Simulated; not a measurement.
**CrTe2 under changes of volume**

One of the cells (26.710 Å³/atom); the others are scaled copies at fixed shape and fractional positions:

```xyz
3
Lattice="3.8633 0.0000 0.0000 -1.9316 3.3457 0.0000 0.0000 0.0000 6.1996" Properties=species:S:1:pos:R:3 pbc="T T T"
Te    1.9316    1.1152    4.6365
Te    0.0000    2.2305    1.5631
Cr    0.0000    0.0000    3.0998
```

The cell is a database's computed one.

* Program: an electronic-structure code
* Functional: LDA
* Potentials or basis: all-electron LAPW, scalar-relativistic
* Cutoff: 239 eV (chosen from the basis error)
* Basis error allowed: 0.002 eV/atom
* k mesh: 8 × 8 × 5
* Occupations: fermi-dirac, width 0.05 eV
* Spin: collinear spin, ferromagnetic start
* Starting moments: [0.0, 0.0, 3.0] μB

```csv
volume (Å³/atom),energy over the lowest point (meV/atom),pressure (GPa),moment (μB per cell),largest force (eV/Å)
25.108,0.00,-2.6,2.43,0.012
25.642,10.76,-3.8,2.45,0.147
26.176,25.38,-4.9,2.47,0.294
26.710,?,?,?,?
27.244,64.58,-6.8,2.50,0.554
27.779,88.43,-7.5,2.51,0.668
28.313,114.68,-8.2,2.52,0.772
```

Task: What does the run at 26.710 Å³/atom give?

Result: Energy over the lowest point 43.45 meV/atom; pressure -5.9 GPa; moment 2.49 μB per cell; largest force 0.429 eV/Å.

Worked out: A Birch-Murnaghan fit of order 3 (a polynomial in V^(-2/3)) to the other rows has no minimum within the range. It gives 43.45 meV/atom at 26.710 Å³/atom, against the run's 43.45, and -dE/dV = -5.9 GPa, against -5.9. A straight line through the other rows of the moment, of slope 0.0281 μB per Å³/atom, gives 2.48 μB, against the run's 2.49.

Energies are extrapolated to zero smearing.

Caveats: a cell with one magnetic atom can't hold antiferromagnetic order, which such compounds often take.

Run times: 7 timed runs behind this (LDA single point; inputs of 3 atoms) took 18 to 19 s of wall time each (median 18 s), on 4 threads of Arm Neoverse V1. Launch command: `dft run input.yaml --threads 4 --pin off --max-ram 12288MiB --backend cpu --events-out ev --progress --plain --runs-dir out`. The hosts were shared, so the times are rough. The program was a development build.
